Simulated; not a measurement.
# TaS2: stress in a strained cell

Aim: deform TaS2 (equal xx and yy strain of +2 %) and compute stress, forces and field gradients with LAPW, PAW and all-electron datasets made for the crystal.

Computed with an electronic-structure code (DFT PBEsol, scalar-relativistic, unless a step's input says otherwise).

**1. The structure to begin with**

The structure is hexagonal, space group P6_3/mmc (No. 194). The conventional cell has a = 3.314 Å, b = 3.314 Å, c = 12.097 Å, α = 90.00°, β = 90.00°, γ = 120.00°. Ta (site symmetry -6m2) has 6 S at 2.47 Å as nearest neighbours. Around S (site symmetry 3m) lie 3 Ta at 2.47 Å.

Structure file:

```xyz
6
Lattice="3.3140 0.0000 0.0000 -1.6570 2.8700 0.0000 0.0000 0.0000 12.0970" Properties=species:S:1:pos:R:3 pbc="T T T"
Ta    0.0000    0.0000    3.0242
Ta    0.0000    0.0000    9.0727
S     0.0000    1.9133    1.4662
S     1.6570    0.9567    7.5147
S     0.0000    1.9133    4.5823
S     1.6570    0.9567   10.6308
```

Atoms are numbered in the order of the input: Ta1, Ta2, S3, S4, S5, S6.

**2. The deformed structure**

Space group P6_3/mmc before, P6_3/mmc after.

**3. LAPW, all electrons**

File input.yaml:

```yaml
crystal:
  lattice:
    - [3.3802808003, 0.0, 0.0]
    - [-1.6901404002, 2.927409045, 0.0]
    - [0.0, 0.0, 12.097]
  atoms:
    - { symbol: Ta, position: [0.0, 0.0, 0.25] }
    - { symbol: Ta, position: [0.0, 0.0, 0.75] }
    - { symbol: S, position: [0.3333333333, 0.6666666667, 0.1212] }
    - { symbol: S, position: [0.6666666667, 0.3333333333, 0.6212] }
    - { symbol: S, position: [0.3333333333, 0.6666666667, 0.3788] }
    - { symbol: S, position: [0.6666666667, 0.3333333333, 0.8788] }
kpoints:
  mp_grid: { grid: [7, 7, 2] }
  band_path:
    path:
      - [0.0, 0.0, 0.0]
      - [0.5, 0.0, 0.0]
      - [0.3333333333, 0.3333333333, 0.0]
      - [0.0, 0.0, 0.0]
      - [0.0, 0.0, 0.5]
      - [0.5, 0.0, 0.5]
      - [0.3333333333, 0.3333333333, 0.5]
      - [0.0, 0.0, 0.5]
      - [0.5, 0.0, 0.5]
    npoints: 5
scf:
  occupations: { method: fermi_dirac, width: 0.01 }
hamiltonian:
  xc: pbesol
  pseudopotentials: { kind: all_electron, lapw: { basis_error: 0.0005 } }
output:
  forces: true
  stress: true
  eigenvalues: true
```

Launch:

```bash
$ dft run input.yaml --threads 2 --pin off --max-ram 8192MiB --backend cpu --events-out ev --progress --plain --runs-dir out
```

Log, cut to the lines that bear on the results:

```text
LAPW: plane waves up to 8.647 Å⁻¹, error target 5.0e-4 eV per atom; small_component_spin mean_spin; S in spheres of 1.071 Å, 14 of its electrons in bands, Dirac shells []; Ta in spheres of 1.426 Å, 43 of its electrons in bands, Dirac shells []
[...]
Pseudopotentials: kind: all_electron
Pseudopotential: Ta, LAPW, valence charge 43, Koelling and Harmon's equation, gaussian nucleus
Pseudopotential: S, LAPW, valence charge 14, Koelling and Harmon's equation, gaussian nucleus
Functional definition: PBEsol
[...]
Crystal: 6 atoms, lattice volume = 119.705 Å³
Basis set: ecut = 284.84333800965373 eV, 1329 PW (Γ), exchange–correlation at level 2
Bands: 86, of which v1, the nominal top of the filled ones, is band 71 counted from 1 (70 counted from 0)
Symmetry: 24 space group operations
Space group: P63/mmc (ITA 194), of the structure as read, at distance tolerance 4.9e-5 Å
k-points: 16 of 98
[...]
SCF iter   1: F=—  HF=-892276.523279 eV  |F-HF|=—  |Δ(HF+E_count)|=         —  Δρ=4.12e-2  dr2=2.64e0  ethr=1.86e-3  ⟨swp⟩=2.0  Hψ=8820  notcnv=0
[...]
the basis was enlarged: its passes take 8.2 MiB over the memory plan, 2 of 2 planned eigensolver slots
[...]
SCF iter   9: F=-892275.383968 eV  HF=-892275.383968 eV  |F-HF|=3.96e-9  |Δ(HF+E_count)|=   9.19e-8  Δρ=2.46e-6  dr2=4.18e-9  ethr=1.47e-10  ⟨swp⟩=2.1  Hψ=3887  notcnv=0
[...]
NSCF: frozen V_eff on 41 k-points
SCF converged after 9 iterations
Free energy (F): -892275.383968 eV
[...]
E sigma→0 (E₀):  -892275.383136 eV
Entropy (-TS):   -0.001666 eV (-0.278 meV/atom)
Fermi energy:    11.499495 eV
[...]
--- Forces (eV/Å), atoms counted from 1 ---
  atom   1  Ta    -0.00000000    -0.00000000     0.00000000
  atom   2  Ta     0.00000000     0.00000000     0.00000000
  atom   3  S      0.00000000     0.00000000     0.46381696
  atom   4  S     -0.00000000    -0.00000000     0.46381696
  atom   5  S      0.00000000     0.00000000    -0.46381696
  atom   6  S     -0.00000000    -0.00000000    -0.46381696
[...]
--- Stress (GPa, compression-positive) ---
       -7.510721      -0.000000       0.000000
       -0.000000      -7.510721       0.000000
        0.000000       0.000000      -3.648149
  P = ⅓ Tr σ = -6.2232 GPa (-62.232 kbar)
--- Band table (eV; the first three rows and the last of 16) ---
[...]
```

It took 69 s on 2 threads of Arm Neoverse V1, shared host; peak memory 0.65 GiB.

Result: pressure -6.22 GPa; no gap; largest force 0.464 eV/Å.

**4. PAW on the default files**

input.yaml, as its differences from that of step 3:

```diff
@@ -14,14 +14,2 @@
   mp_grid: { grid: [7, 7, 2] }
-  band_path:
-    path:
-      - [0.0, 0.0, 0.0]
-      - [0.5, 0.0, 0.0]
-      - [0.3333333333, 0.3333333333, 0.0]
-      - [0.0, 0.0, 0.0]
-      - [0.0, 0.0, 0.5]
-      - [0.5, 0.0, 0.5]
-      - [0.3333333333, 0.3333333333, 0.5]
-      - [0.0, 0.0, 0.5]
-      - [0.5, 0.0, 0.5]
-    npoints: 5
 scf:
@@ -30,3 +18,3 @@
   xc: pbesol
-  pseudopotentials: { kind: all_electron, lapw: { basis_error: 0.0005 } }
+  pseudopotentials: { kind: paw }
 output:
@@ -35 +23,2 @@
   eigenvalues: true
+  efg: { contact_densities: true }
```

Launch:

```bash
$ dft run input.yaml --threads 2 --pin off --max-ram 8192MiB --backend cpu --events-out ev --progress --plain --runs-dir out
```

Log:

```text
Ta: output.efg is read without spin–orbit coupling, which moves field gradients at and beside such atoms by some per cent and up to a factor of two; PAW files take it under magnetization.noncollinear and magnetization.spin_orbit
Engine: dft
Pseudopotentials: kind: paw
Pseudopotential: Ta, paw, valence charge 13, recommended cutoff 420 eV (normal)
Pseudopotential: S, paw, valence charge 6, recommended cutoff 420 eV (normal)
[... 1 set-up line as earlier in the session ...]
  exchange = pbesol_x
  correlation = pbesol_c
Crystal: 6 atoms, lattice volume = 119.705 Å³
Basis set: ecut = 420 eV, 2369 PW (Γ), exchange–correlation on 48×48×162 points (8 copies of the dense FFT grid, shifted against one another)
Bands: 31, of which v1, the nominal top of the filled ones, is band 25 counted from 1 (24 counted from 0)
[... 2 set-up lines as earlier in the session ...]
k-points: 16 of 98
Non-local potential: Ta, projectors of the file, l = 0: 3, l = 1: 2, l = 2: 2, l = 3: 1
Non-local potential: S, projectors of the file, l = 0: 2, l = 1: 2, l = 2: 2
PAW form: soft (Blöchl's): semilocal exchange-correlation on the pseudo side does not see the compensation charge
PAW frozen core: Ta, regenerated for the run's functional, and the local potential with it (the file was generated under x = pbe(κ = 0.804, μ = 0.2195149727645171), c = pbe(β = 0.06672455060314922))
PAW frozen core: S, regenerated for the run's functional, and the local potential with it (the file was generated under x = pbe(κ = 0.804, μ = 0.2195149727645171), c = pbe(β = 0.06672455060314922))
PAW one-centre angular grid: Ta, 590 points (default); XC on 64 Gauss nodes
PAW one-centre angular grid: S, 110 points (default); XC on 64 Gauss nodes
Initial density: superposition of atomic densities (neutral atoms: chi_scale 0, normalization atom), corrected by the library's trained network
Initial wavefunctions: pseudopotential atomic-orbital guess
Functional: x = pbesol(κ = 0.804, μ = 0.12345679012345678), c = pbesol(β = 0.046)
SCF iter   1: F=—  HF=-23159.149480 eV  |F-HF|=—  |Δ(HF+E_count)|=         —  Δρ=6.61e-3  dr2=9.87e-2  ethr=1.77e-3  ⟨swp⟩=6.1  Hψ=2261  notcnv=0
preconditioner: auto → Resta (q_TF=auto, 2.359 Å⁻¹)  ε∞=7.2  [insulator: Δε(μ)=0.031 eV  Ē_g=7.937 eV  σ=0.010 eV  W_gap=0.55  n_scr=26 (ndim 8)  ℏωp=19.8 eV  f_vac=0.010  D(μ)=4.46/eV (n_scr^D=38)  ε∞_Penn≈7.2]
SCF iter   2: F=—  HF=-23159.140525 eV  |F-HF|=—  |Δ(HF+E_count)|=   8.95e-3  Δρ=3.08e-3  dr2=1.52e-2  ethr=1.97e-4  ⟨swp⟩=1.6  Hψ=635  notcnv=0  defer=15
SCF iter   3: F=—  HF=-23159.140430 eV  |F-HF|=—  |Δ(HF+E_count)|=   9.52e-5  Δρ=6.69e-4  dr2=5.07e-4  ethr=3.04e-5  ⟨swp⟩=2.0  Hψ=718  notcnv=0  defer=7
automatic band count: iteration 3 solves 30 bands in place of 31: the levels show a gap, and the empty bands left out lie too high to hold charge; the band table lists the bands solved (type scf.n_extra_bands for more)
SCF iter   4: F=—  HF=-23159.140524 eV  |F-HF|=—  |Δ(HF+E_count)|=   9.35e-5  Δρ=1.18e-4  dr2=3.01e-5  ethr=1.01e-6  ⟨swp⟩=2.0  Hψ=733  notcnv=0  defer=7
SCF iter   5: F=—  HF=-23159.140484 eV  |F-HF|=—  |Δ(HF+E_count)|=   3.97e-5  Δρ=3.66e-5  dr2=3.56e-6  ethr=6.03e-8  ⟨swp⟩=2.3  Hψ=648  notcnv=0  defer=7
SCF iter   6: F=—  HF=-23159.140486 eV  |F-HF|=—  |Δ(HF+E_count)|=   2.43e-6  Δρ=7.15e-6  dr2=1.06e-7  ethr=7.11e-9  ⟨swp⟩=2.0  Hψ=683  notcnv=0  defer=7
SCF iter   7: F=-23159.140487 eV  HF=-23159.140487 eV  |F-HF|=5.48e-9  |Δ(HF+E_count)|=   1.64e-7  Δρ=1.89e-6  dr2=5.39e-9  ethr=2.00e-10  ⟨swp⟩=5.9  Hψ=1688  notcnv=0
SCF 1 converged in 7 iterations: F = -23159.140487 eV  dr2 = 5.39e-9
SCF converged after 7 iterations
Free energy (F): -23159.140487 eV
Harris-Foulkes:  -23159.140487 eV  (|F-HF|=5.48e-9)
Internal energy: -23159.138838 eV  (E = F + TS)
E sigma→0 (E₀):  -23159.139662 eV
Entropy (-TS):   -0.001649 eV (-0.275 meV/atom)
Fermi energy:    9.071520 eV
--- Per-component energies (eV) ---
  E_band       = -405.870866
  E_kinetic    = 1154.126945
  E_local      = -2847.365819  (includes V_loc(G=0)·N_el)
  E_nonlocal   = 147.450726
  E_hartree    = 1072.554668
  E_xc         = -817.081595
  E_vxc        = -755.299519  (∫ρ·V_xc dr)
  E_paw        = -18881.156904  (= ΣΔE_a)
  E_vpaw       = -249.892096  (= ΣTr[D̂ρ^β])
  E_aug_tail   = 0.000279  (compensation charges beyond the density's cutoff)
  E_ewald      = -2988.342228
  E_core_change = 0.675090  (= ΣΔE_core)
  E_smearing   = -0.001649  (= −TS)
  E_closure    = 0.000000  (closes the sum)
  Σ components = -23159.140487   (vs F -23159.140487, Δ=0.00e0)
--- Forces (eV/Å), atoms counted from 1 ---
  atom   1  Ta    -0.00000000    -0.00000000     0.00000000
  atom   2  Ta     0.00000000     0.00000000     0.00000000
  atom   3  S     -0.00000000    -0.00000000     0.46797217
  atom   4  S      0.00000000     0.00000000     0.46797217
  atom   5  S     -0.00000000    -0.00000000    -0.46797217
  atom   6  S      0.00000000     0.00000000    -0.46797217
  max |Σ_I F_I| component: 2.78e-17 eV/Å
--- Stress (GPa, compression-positive) ---
       -7.570168      -0.000000       0.000000
       -0.000000      -7.570168       0.000000
        0.000000       0.000000      -3.694711
  P = ⅓ Tr σ = -6.2783 GPa (-62.783 kbar)
--- PAW observables at the nuclei: V_zz in 10²¹ V/m², potentials from the cell's mean, atoms counted from 1 ---
  atom   1  Ta V_zz =   -16.235943   η = 0.0000   by run symmetry: allowed
            electrostatic potential = -14487.289790 V   contact ρ = 8144143.456149 e/Å³
  atom   2  Ta V_zz =   -16.235943   η = 0.0000   by run symmetry: allowed
            electrostatic potential = -14487.289790 V   contact ρ = 8144143.456149 e/Å³
  atom   3  S  V_zz =    -3.917169   η = 0.0000   by run symmetry: allowed
            electrostatic potential = -1636.698828 V   contact ρ = 19702.656902 e/Å³
  atom   4  S  V_zz =    -3.917169   η = 0.0000   by run symmetry: allowed
            electrostatic potential = -1636.698828 V   contact ρ = 19702.656902 e/Å³
  atom   5  S  V_zz =    -3.917169   η = 0.0000   by run symmetry: allowed
            electrostatic potential = -1636.698828 V   contact ρ = 19702.656902 e/Å³
  atom   6  S  V_zz =    -3.917169   η = 0.0000   by run symmetry: allowed
            electrostatic potential = -1636.698828 V   contact ρ = 19702.656902 e/Å³
--- Band table (eV; the first three rows and the last of 16) ---
  k-point 0: bands = ["-58.9331", "-58.9331", "-25.4232", "-25.4230", "-25.3315", "-25.3315", "-25.3315", "-25.3315", "-4.9473", "-4.6731", "-3.5312", "-3.0343", "3.0200", "4.2375", "6.5863", "6.5863", "6.6294", "6.6294", "6.6375", "7.6978", "7.6978", "7.7365", "7.7365", "9.0093", "9.8159", "10.7432", "12.0979", "12.0979", "12.2736", "12.2736"]
  k-point 1: bands = ["-58.9331", "-58.9331", "-25.4231", "-25.4231", "-25.3315", "-25.3315", "-25.3315", "-25.3315", "-4.8291", "-4.8291", "-3.2684", "-3.2684", "3.5282", "3.5282", "6.6074", "6.6074", "6.6074", "6.6074", "7.7132", "7.7132", "7.7178", "7.7178", "7.7178", "7.7178", "10.4909", "10.4909", "12.1500", "12.1500", "12.1500", "12.1500"]
  k-point 2: bands = ["-58.9310", "-58.9310", "-25.4139", "-25.4138", "-25.3811", "-25.3811", "-25.3430", "-25.3430", "-4.6832", "-4.4145", "-3.4306", "-2.9764", "3.3467", "4.5397", "5.8221", "5.9039", "6.1801", "6.8044", "6.8728", "7.0536", "7.2782", "7.3739", "7.6806", "8.8881", "9.6128", "10.0277", "11.8781", "12.0611", "12.1396", "12.3045"]
  k-point 15: bands = ["-58.9211", "-58.9211", "-25.5417", "-25.5417", "-25.4688", "-25.4688", "-25.3698", "-25.3698", "-3.0569", "-3.0569", "-2.7295", "-2.7295", "4.1917", "4.1917", "4.3142", "4.3142", "5.4078", "5.4078", "5.7905", "5.7905", "6.3361", "6.3361", "7.5016", "7.5016", "9.4937", "9.4937", "11.6343", "11.6343", "12.9565", "12.9565"]
```

Wall time 3.4 s (2 threads of Arm Neoverse V1, shared host); peak memory 0.44 GiB.

This run gives: pressure -6.28 GPa; no gap; largest force 0.468 eV/Å; Vzz Ta1 -16.24 (η = 0.00), S3 -3.92 (η = 0.00) (10²¹ V/m²).

[end of part 1 of 2]
